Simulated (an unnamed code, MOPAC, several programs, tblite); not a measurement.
Energy against volume for a 12-atom cell of LaNbO₄ started from a crystallographic database, at fixed shape and fractional coordinates, computed by several methods (PBE and r2SCAN, where shown, with plane waves in the unnamed code); the cell shown is that of r2SCAN. With free coordinates or axes held, a curve is too stiff, and on another method's shape its minimum isn't the method's own volume. It is tetragonal, I4_1/a (No. 88); conventional cell a = 5.406 Å, c = 11.624 Å, 14.16 Å³ an atom. Around La lie 8 O at 2.51 Å; around Nb lie 4 O at 1.87 Å; around O lie 1 Nb at 1.87 Å and 2 La at 2.51 Å. Spin-unpolarised throughout; all numbers are computed. Energies count from each curve's lowest point; fits are third-order Birch-Murnaghan.

```
CELL_PARAMETERS angstrom
-2.70312 2.70312 5.81224
2.70312 -2.70312 5.81224
2.70312 2.70312 -5.81224
ATOMIC_POSITIONS crystal
La 0.50000 0.50000 0.00000
La 0.25000 0.75000 0.50000
Nb 0.00000 0.00000 0.00000
Nb 0.75000 0.25000 0.50000
O 0.24690 0.32922 0.40424
O 0.07922 0.17497 0.58232
O 0.92497 0.84266 0.59576
O 0.59266 0.49690 0.41768
O 0.50310 0.92078 0.09576
O 0.67078 0.07503 0.91768
O 0.82503 0.40734 0.90424
O 0.15734 0.75310 0.08232
```

PM7 (MOPAC), on the shape of the cell shown, as a cluster of 96 atoms at the zone centre:
```tsv
V (Å³/atom)	E (meV/atom)
12.458	62.68
13.307	0.00
14.156	32.54
15.006	122.93
15.855	251.94
```
The points scatter about the fit by more than 0.3 meV an atom, so no fit is quoted.

GFN2-xTB (tblite), on the shape of the cell shown, as a cluster of 96 atoms at the zone centre:
```tsv
V (Å³/atom)	E (meV/atom)
12.458	44.26
13.307	25.43
14.156	8.87
15.006	0.00
15.855	1.94
```
This method gives a far smaller gap than DFT, or none.
The fit gives a pressure derivative B′ of -2.7, outside the usual 2 to 7: a trait of the method or a rough curve, so no modulus is quoted.

PBE, on the shape of its own relaxed cell:
```
V (Å³/atom)  E (meV/atom)
     13.568         30.91
     14.001          7.32
     14.434          0.00
     14.867          6.61
     15.300         24.98
```
V₀ = 14.43 Å³ an atom and B₀ = 171 GPa.

light PBE (260 eV and a coarse mesh), on the shape of the cell shown:
```
V (Å³/atom)  E (meV/atom)
     13.024         77.27
     13.590         28.66
     14.156          0.00
     14.723          9.76
     15.289         27.00
     15.855         73.34
```
The points scatter about the fit by more than 0.3 meV an atom, since at so low a cutoff the number of plane waves jumps with the volume, so no fit is quoted.

r2SCAN, on the shape of its own relaxed cell:
```
V (Å³/atom)  E (meV/atom)
     13.307         33.00
     13.732          7.83
     14.156          0.00
     14.581          7.01
     15.006         26.71
```
V₀ = 14.16 Å³ an atom and B₀ = 186 GPa.

The runs are scalar-relativistic, without spin-orbit coupling.

Wall-clock times, where recorded: PBE single point in the unnamed code (11 runs, 12 atoms), 2.1 to 10 s each on 2 threads; r2SCAN single point in the unnamed code (5 runs, 12 atoms), 22 to 25 s each on 2 threads. They ran on Arm Neoverse V2. Each time covers all that its run computed. The hosts were shared, so the times are rough. The unnamed code was a development build.
